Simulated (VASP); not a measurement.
MgO2, 3 atoms in the cell. Symmetry: R-3m, No. 166, trigonal system. Conventional cell: a = 3.210 Å, b = 3.210 Å, c = 10.482 Å, α = 90.00°, β = 90.00°, γ = 120.00°. Mg (site symmetry -3m) is surrounded by 6 O at 2.11 Å. Around O (site symmetry 3m) lie 1 O at 1.49 Å. The cell comes from a database or a generator and needn't be the stable form of this composition.

| Item | Value |
| --- | --- |
| Program | VASP 6.6.1 |
| Task | single point |
| Functional | PBE |
| Potentials or basis | VASP PAW PBE potentials, release 64 (Mg_GW, O_GW) |
| Cutoff | 450 eV |
| k mesh | 5 × 5 × 5 |
| Occupations | gaussian, width 0.02 eV |
| Spin | no spin polarisation |
| Further INCAR settings | ALGO = Normal; EDIFF = 1e-06 |

Potentials or basis: VASP PAW PBE potentials, release 64 (Mg_GW, O_GW).

The run is started by

```bash
$ cat potpaw_PBE.64/Mg_GW/POTCAR potpaw_PBE.64/O_GW/POTCAR > POTCAR
$ mpirun -np 1 vasp_std > vasp.out
```

Hardware: 1 thread of AMD EPYC 7571, with other jobs on the host.

**Question.** Estimate the wall time of this run.

**Answer.** It took 21 s on 1 thread of AMD EPYC 7571, with other jobs on the host, peak memory 0.12 GiB. Counts: scf iterations 13, k points 19.
